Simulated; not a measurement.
# BaTi2Bi2O (P4/mmm) in the unnamed code: convergence with wavefunction cutoff

Aim: find how far wavefunction cutoff must go before the results for BaTi2Bi2O settle, at PBEsol. This setting moves, with any that are tied to it; all else stays.

All numbers are computed with the unnamed code; they aren't measurements. Logs are shortened: lines on timing, memory, paths and dates and some standing lists are left out, and cuts for length are marked.

## Step 1: The structure

Symmetry: P4/mmm, No. 123, tetragonal system. Conventional cell: a = 4.115 Å, b = 4.115 Å, c = 8.707 Å, α = 90.00°, β = 90.00°, γ = 90.00°. Bi (site symmetry 4mm) is surrounded by 4 Ti at 2.98 Å. Ba (site symmetry 4/mmm) has 8 Bi at 3.65 Å and 4 Ba at 4.12 Å as nearest neighbours. Ti (site symmetry mmm) is surrounded by 2 O at 2.06 Å. O (site symmetry 4/mmm) has 4 Ti at 2.06 Å as nearest neighbours.

The cell comes from a database or a generator and needn't be the stable form of this composition.

## Step 2: With wavefunction cutoff 400 eV

The input, input.yaml:

```yaml
crystal:
  lattice:
    - [4.115314, 0.0, 0.0]
    - [0.0, 4.115314, 0.0]
    - [0.0, 0.0, 8.707278]
  atoms:
    - { symbol: Bi, position: [0.0, 0.0, 0.752436] }
    - { symbol: Bi, position: [0.0, 0.0, 0.247564] }
    - { symbol: Ba, position: [0.5, 0.5, 0.5] }
    - { symbol: Ti, position: [0.5, 0.0, 0.0] }
    - { symbol: Ti, position: [0.0, 0.5, 0.0] }
    - { symbol: O, position: [0.5, 0.5, 0.0] }
hamiltonian:
  xc: pbesol
  pseudopotentials: { kind: paw, source: jth, xc_functional: pbe }
kpoints:
  mp_grid: { grid: [6, 6, 3] }
scf:
  occupations: { method: fermi_dirac, width: 0.05 }
output:
  forces: true
  stress: true
  eigenvalues: true
basis:
  ecutwfc: "400 eV"
```

Potentials or basis: JTH PAW.

The run is started by

```
$ dft run input.yaml --threads 2 --pin off --max-ram 5632MiB --backend cpu --events-out ev --progress --plain --runs-dir out
```

What it wrote:

```text
Warning: basis.ecutwfc = 400 eV is below the records' recommended 1800 eV, and the density's cutoff is lower with it unless basis.ecutrho_ratio is high enough to keep the records' density cutoff: compare with a run at a higher cutoff
Warning: the checks of this Bi dataset prove no rule for summing its radial tables, as where they were carried onto another mesh than they were made on, and Gregory's rule is taken, under which a leading mesh point left out moves its sums only by what lay on the interval it spanned. That does not make them correct, and they differ from Quantum ESPRESSO's on this file; a re-export a fraction of a mesh step off can move them. hamiltonian.pseudopotentials.radial_quadrature: simpson_from_first_knot sums it by `pw.x`'s rule; on a PAW file no value gives `pw.x`'s numbers. What more to know: hamiltonian.pseudopotentials.radial_quadrature, in the input reference
Warning: the checks of this Ba dataset prove no rule for summing its radial tables, as where they were carried onto another mesh than they were made on, and Gregory's rule is taken, under which a leading mesh point left out moves its sums only by what lay on the interval it spanned. That does not make them correct, and they differ from Quantum ESPRESSO's on this file; a re-export a fraction of a mesh step off can move them. hamiltonian.pseudopotentials.radial_quadrature: simpson_from_first_knot sums it by `pw.x`'s rule; on a PAW file no value gives `pw.x`'s numbers. What more to know: hamiltonian.pseudopotentials.radial_quadrature, in the input reference
Warning: the checks of this Ti dataset prove no rule for summing its radial tables, as where they were carried onto another mesh than they were made on, and Gregory's rule is taken, under which a leading mesh point left out moves its sums only by what lay on the interval it spanned. That does not make them correct, and they differ from Quantum ESPRESSO's on this file; a re-export a fraction of a mesh step off can move them. hamiltonian.pseudopotentials.radial_quadrature: simpson_from_first_knot sums it by `pw.x`'s rule; on a PAW file no value gives `pw.x`'s numbers. What more to know: hamiltonian.pseudopotentials.radial_quadrature, in the input reference
[... 78 lines left out ...]
--- Stress (GPa, compression-positive) ---
       -3.807449       0.000000       0.000000
        0.000000      -3.807449       0.000000
        0.000000       0.000000      -3.207170
  P = ⅓ Tr σ = -3.6074 GPa (-36.074 kbar)
--- Band table (eV; the first three rows and the last of 20) ---
  k-point 0: bands = ["-46.1002", "-46.0123", "-22.6309", "-22.6309", "-22.6202", "-22.5363", "-22.1224", "-22.1224", "-17.5521", "-11.1374", "-11.1320", "-11.1185", "-11.1185", "-11.1163", "-11.1163", "-11.1089", "-11.1079", "-11.1026", "-11.0823", "-8.8186", "-2.9183", "-2.5361", "-2.5361", "-0.2686", "0.5141", "6.0908", "6.0908", "6.4355", "6.4945", "9.3818", "9.3818", "9.7032", "9.9216", "10.7213", "11.1396", "11.4540", "11.4540", "11.9599", "12.2700", "12.2700", "12.5711", "12.9361"]
  k-point 1: bands = ["-46.1002", "-46.0123", "-22.6309", "-22.6309", "-22.6202", "-22.5363", "-22.1224", "-22.1224", "-17.5521", "-11.1374", "-11.1323", "-11.1213", "-11.1213", "-11.1132", "-11.1132", "-11.1084", "-11.1078", "-11.0980", "-11.0871", "-8.8187", "-2.9243", "-2.5361", "-2.5361", "-0.0953", "0.3023", "6.0903", "6.0903", "6.3752", "7.0477", "8.8752", "9.4621", "9.4621", "9.7032", "10.7703", "11.0956", "11.0956", "11.2297", "11.8068", "12.3024", "12.3025", "13.0236", "13.2041"]
  k-point 2: bands = ["-46.0942", "-46.0181", "-22.6296", "-22.6171", "-22.6143", "-22.5417", "-22.1410", "-22.1369", "-17.5422", "-11.1320", "-11.1282", "-11.1190", "-11.1187", "-11.1187", "-11.1159", "-11.1107", "-11.1105", "-11.0996", "-11.0803", "-8.7096", "-2.8650", "-2.7283", "-2.5212", "-0.0851", "0.5209", "5.5576", "5.9884", "6.2633", "6.7784", "9.2946", "9.4837", "9.5400", "9.8808", "10.2196", "10.3927", "11.4892", "11.8688", "12.1023", "12.1308", "12.2894", "12.8032", "13.0601"]
  k-point 19: bands = ["-46.0550", "-46.0550", "-22.9037", "-22.5759", "-22.5759", "-22.3964", "-22.3295", "-21.9913", "-17.4734", "-11.1294", "-11.1294", "-11.1274", "-11.1233", "-11.1206", "-11.1206", "-11.0927", "-11.0896", "-11.0788", "-11.0718", "-7.9237", "-3.0077", "-3.0077", "-2.6020", "0.7460", "0.9200", "3.9590", "3.9590", "5.5147", "7.7277", "7.7277", "7.9758", "8.7254", "8.7254", "9.3417", "10.9935", "10.9935", "12.5715", "12.5715", "12.5886", "12.6733", "12.6928", "12.7489"]
```

It took 4.5 s on 2 threads of Arm Neoverse V2, shared host; peak memory 0.4 GiB.

What came out:

```yaml
Free_energy: -35718.2370 eV
Pressure: -3.6 GPa
Largest_force: 0.211 eV/Å
Band_gap_on_the_k_mesh: none (metal or under the smearing width)
```

## Step 3: With wavefunction cutoff 500 eV

input.yaml: that of step 2 with these lines changed.

```diff
@@ -24,2 +24,2 @@
 basis:
-  ecutwfc: "400 eV"
+  ecutwfc: "500 eV"
```

Potentials or basis: JTH PAW.

The run is started by

```
$ dft run input.yaml --threads 2 --pin off --max-ram 5632MiB --backend cpu --events-out ev --progress --plain --runs-dir out
```

It took 5.8 s on 2 threads of Arm Neoverse V2, shared host; peak memory 0.45 GiB.

Results:

| Property | Result |
| --- | --- |
| Free energy | -35718.7449 eV |
| Pressure | -3.6 GPa |
| Largest force | 0.209 eV/Å |
| Band gap on the k mesh | none (metal or under the smearing width) |

## Step 4: With wavefunction cutoff 600 eV

input.yaml: that of step 3 with these lines changed.

```diff
@@ -24,2 +24,2 @@
 basis:
-  ecutwfc: "500 eV"
+  ecutwfc: "600 eV"
```

The run is started by

```
$ dft run input.yaml --threads 2 --pin off --max-ram 5632MiB --backend cpu --events-out ev --progress --plain --runs-dir out
```

It took 6.6 s on 2 threads of Arm Neoverse V2, shared host; peak memory 0.53 GiB.

Results:

```
Free energy            : -35718.8087 eV
Pressure               : -3.6 GPa
Largest force          : 0.209 eV/Å
Band gap on the k mesh : none (metal or under the smearing width)
```

## Step 5: With wavefunction cutoff 700 eV

input.yaml: that of step 4 with these lines changed.

```diff
@@ -24,2 +24,2 @@
 basis:
-  ecutwfc: "600 eV"
+  ecutwfc: "700 eV"
```

The run is started by

```
$ dft run input.yaml --threads 2 --pin off --max-ram 5632MiB --backend cpu --events-out ev --progress --plain --runs-dir out
```

Run time: 8.3 s. Hardware: 2 threads of Arm Neoverse V2, shared host; peak memory 0.59 GiB.

Results:

```
Free energy            : -35718.8456 eV
Pressure               : -3.6 GPa
Largest force          : 0.209 eV/Å
Band gap on the k mesh : none (metal or under the smearing width)
```

## Step 6: With wavefunction cutoff 850 eV

input.yaml: that of step 5 with these lines changed.

```diff
@@ -24,2 +24,2 @@
 basis:
-  ecutwfc: "700 eV"
+  ecutwfc: "850 eV"
```

Potentials or basis: JTH PAW.

The run is started by

```
$ dft run input.yaml --threads 2 --pin off --max-ram 5632MiB --backend cpu --events-out ev --progress --plain --runs-dir out
```

Wall time 11 s (2 threads of Arm Neoverse V2, shared host); peak memory 0.7 GiB.

The run converged. Its results:

| Quantity | Value |
| --- | --- |
| Free energy | -35718.9046 eV |
| Pressure | -3.6 GPa |
| Largest force | 0.209 eV/Å |
| Band gap on the k mesh | none (metal or under the smearing width) |

## Step 7: With wavefunction cutoff 1000 eV

input.yaml: that of step 6 with these lines changed.

```diff
@@ -24,2 +24,2 @@
 basis:
-  ecutwfc: "850 eV"
+  ecutwfc: "1000 eV"
```

The run is started by

```
$ dft run input.yaml --threads 2 --pin off --max-ram 5632MiB --backend cpu --events-out ev --progress --plain --runs-dir out
```

Wall time 15 s (2 threads of Arm Neoverse V2, shared host); peak memory 0.82 GiB.

The run converged. Its results:

- Free energy: -35718.9214 eV
- Pressure: -3.6 GPa
- Largest force: 0.209 eV/Å
- Band gap on the k mesh: none (metal or under the smearing width)

## Step 8: With wavefunction cutoff 1200 eV

input.yaml: that of step 7 with these lines changed.

```diff
@@ -24,2 +24,2 @@
 basis:
-  ecutwfc: "1000 eV"
+  ecutwfc: "1200 eV"
```

The run is started by

```
$ dft run input.yaml --threads 2 --pin off --max-ram 5632MiB --backend cpu --events-out ev --progress --plain --runs-dir out
```

It took 18 s on 2 threads of Arm Neoverse V2, shared host; peak memory 0.99 GiB.

Results (log left out):

| Property | Result |
| --- | --- |
| Free energy | -35718.9319 eV |
| Pressure | -3.6 GPa |
| Largest force | 0.209 eV/Å |
| Band gap on the k mesh | none (metal or under the smearing width) |

## Step 9: With wavefunction cutoff 1400 eV

input.yaml: that of step 8 with these lines changed.

```diff
@@ -24,2 +24,2 @@
 basis:
-  ecutwfc: "1200 eV"
+  ecutwfc: "1400 eV"
```

Potentials or basis: JTH PAW.

The run is started by

```
$ dft run input.yaml --threads 2 --pin off --max-ram 5632MiB --backend cpu --events-out ev --progress --plain --runs-dir out
```

Wall time 25 s (2 threads of Arm Neoverse V2, shared host); peak memory 1.2 GiB.

It converged, with:

```
Free energy            : -35718.9377 eV
Pressure               : -3.6 GPa
Largest force          : 0.209 eV/Å
Band gap on the k mesh : none (metal or under the smearing width)
```

## Step 10: With wavefunction cutoff 1700 eV

input.yaml: that of step 9 with these lines changed.

```diff
@@ -24,2 +24,2 @@
 basis:
-  ecutwfc: "1400 eV"
+  ecutwfc: "1700 eV"
```

The run is started by

```
$ dft run input.yaml --threads 2 --pin off --max-ram 5632MiB --backend cpu --events-out ev --progress --plain --runs-dir out
```

Run time: 31 s. Hardware: 2 threads of Arm Neoverse V2, shared host; peak memory 1.5 GiB.

It converged, with:

- Free energy: -35718.9406 eV
- Pressure: -3.6 GPa
- Largest force: 0.209 eV/Å
- Band gap on the k mesh: none (metal or under the smearing width)

## Step 11: Summary

| wavefunction cutoff | energy less the tightest run, at zero smearing (meV/atom) | largest force (eV/Å) | SCF cycles | CPU time (s) | peak memory (GiB) |
| --- | --- | --- | --- | --- | --- |
| 400 eV | 117.27 | 0.211 | 12 | 8.7 | 0.4 |
| 500 eV | 32.63 | 0.209 | 12 | 11 | 0.45 |
| 600 eV | 21.99 | 0.209 | 12 | 13 | 0.53 |
| 700 eV | 15.84 | 0.209 | 12 | 16 | 0.59 |
| 850 eV | 6.01 | 0.209 | 12 | 22 | 0.7 |
| 1000 eV | 3.20 | 0.209 | 12 | 30 | 0.82 |
| 1200 eV | 1.46 | 0.209 | 12 | 35 | 0.99 |
| 1400 eV | 0.48 | 0.209 | 12 | 49 | 1.2 |
| 1700 eV | 0.00 | 0.209 | 12 | 62 | 1.5 |

Against the tightest run, the energy stays within 1 meV/atom from 1400 eV on; the largest force stays within 0.005 eV/Å from 400 eV on. The tightest run that finished is the yardstick and may itself not be fully converged.

Caveats: this barium file gives pressures and gaps apart from those of other sets; spin-orbit coupling is left out, which moves the levels of the heavy elements; semilocal functionals often make such compounds metallic where correlation or magnetic order opens a gap, which also shifts bond lengths; the cutoff lies under the one recommended for these potentials.
